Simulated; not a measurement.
What does this script print? It uses the program's Python interface.

Script `run_restart.py`:
```python
import argparse

import dft as az


def main() -> None:
    system = (
        az.Lattice.of([3.54962964, 0.0, 0.0], [0.0, 3.54962964, 0.0], [0.0, 0.0, 4.74771775])
        .atom("Li", [0.5, 0.5, 0.0])
        .atom("Li", [0.0, 0.0, 0.0])
        .atom("H", [0.15568038, 0.65568038, 0.64087736])
        .atom("H", [0.34431962, 0.15568038, 0.35912264])
        .atom("H", [0.84431962, 0.34431962, 0.64087736])
        .atom("H", [0.65568038, 0.84431962, 0.35912264])
        .atom("N", [0.0, 0.5, 0.78052238])
        .atom("N", [0.5, 0.0, 0.21947762])
    )

    parser = argparse.ArgumentParser()
    parser.add_argument("stage", choices=["scf", "bands"])
    stage = parser.parse_args().stage
    model = system.calculation()
    model = model.functional(az.Functional.LDA).pseudopotentials("paw")
    model = model.basis(420)
    model = model.kpoints(mesh=(5, 5, 4)).occupations(az.OccupationsMethod.FERMI_DIRAC, width=0.01)
    model = model.scf(tolerance=1e-08)
    if stage == "scf":
        rep = model.checkpoint(write="ground.run").run(threads=1).report
        print(f"F = {rep['free_energy_ev']:.5f} eV after {rep['n_iterations']} iterations, saved")
    else:
        points = {"G": (0.0, 0.0, 0.0), "X": (0.0, 0.5, 0.0), "M": (0.5, 0.5, 0.0), "Z": (0.0, 0.0, 0.5), "R": (0.0, 0.5, 0.5), "A": (0.5, 0.5, 0.5)}
        done = model.checkpoint(read="ground.run", post_process_only=True).band_structure(list(points.values()), intervals=1).run(threads=1)
        bands = done.band_structure()
        for label, levels in zip(points, bands.channels[0].eigenvalues_ev - bands.fermi_energy_ev):
            print(f"{label:3s}", " ".join(f"{e:7.3f}" for e in levels if abs(e) < 6))


if __name__ == "__main__":
    main()
```

Output of `python run_restart.py scf`:
```text
F = -1217.82400 eV after 6 iterations, saved
```

`python run_restart.py bands` gives:
```text
G    -5.300  -3.138  -1.665  -1.665   1.658   3.443
X    -4.442  -4.442  -2.346  -2.346   4.830   4.830
M    -4.504  -4.504  -2.624  -2.624   3.267   3.267
Z    -4.643  -4.361  -1.829  -1.829   2.642   5.194
R    -4.482  -4.482  -1.941  -1.941   4.585   4.585
A    -4.804  -4.804  -2.768  -2.768   5.011   5.011
```

Absolute energies stand on the zero of these potentials, so only differences at equal settings mean something. A total without «per atom» is that of the cell as typed. The structure comes from a database of computed cells and needn't be a stable or known phase. Gaps and levels are Kohn-Sham values on a finite set of k-points. It ran for 3.2 s on 1 thread of Arm Neoverse V2, with other jobs on the host, peak memory 0.34 GiB.

(Lines on the test bed's own set-up are left out of the output.)
